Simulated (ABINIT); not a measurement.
Here is an ABINIT 10.8.3 (patched build) calculation.

run.abi

```
# Pseudopotentials
pp_dirpath "./"
pseudos "Ta.upf, Se.upf, S.upf"

# Structure
acell 6.4880491782 6.4880491783 12.0941527113
rprim
     1.0000000000     0.0000000000     0.0000000000
    -0.5000000000     0.8660254038     0.0000000000
     0.0000000000     0.0000000000     1.0000000000
ntypat 3
znucl 73 34 16
natom 3
typat 1 2 3
xred
     0.0000000000     0.0000000000     0.0105970000
     0.6666666667     0.3333333333     0.7439080000
     0.3333333333     0.6666666667     0.2454950000

# Plane-wave basis
ecut 39.0

# k points
kptopt 1
ngkpt 7 7 3
nshiftk 1
shiftk 0.0 0.0 0.0

# Exchange and correlation
ixc -116133

# Bands and occupations
nband 22
occopt 3
tsmear 0.05 eV

# SCF cycle
nstep 100
tolvrs 1.0e-10

# Output
iomode 3
prtwf 0
prteig 0
prtebands 0
prtden 1
prtvha 1
prtvclmb 1
prtpot 1
prtelf 1
```

Potentials or basis: PseudoDojo NC SR PBEsol v0.4.1 standard.

Command:

```console
$ abinit run.abi > log 2>&1
```

Question: Estimate the pressure.

Answer: -4.7 GPa.

Question: Predict the band gap on the k mesh.

Answer: None (metal or under the smearing width).

Question: What does it give for the largest force?

Answer: 0.390 eV/Å.

Forces on the atoms (eV/Å):
```
Ta   0.000  0.000 -0.022
Se   0.000  0.000  0.390
S    0.000  0.000 -0.368
```

Caveat: this functional lacks dispersion, which binds the layers, so the pressure and a relaxed spacing across them are unreliable. Spin-orbit coupling is left out, which matters for the levels of Ta.

Time and hardware: the PBEsol single point behind this (3 atoms in its input) needed 5.8 min of wall time on one thread of Intel Xeon at 2.5 GHz (Skylake/Cascade Lake). The host was shared with other jobs.
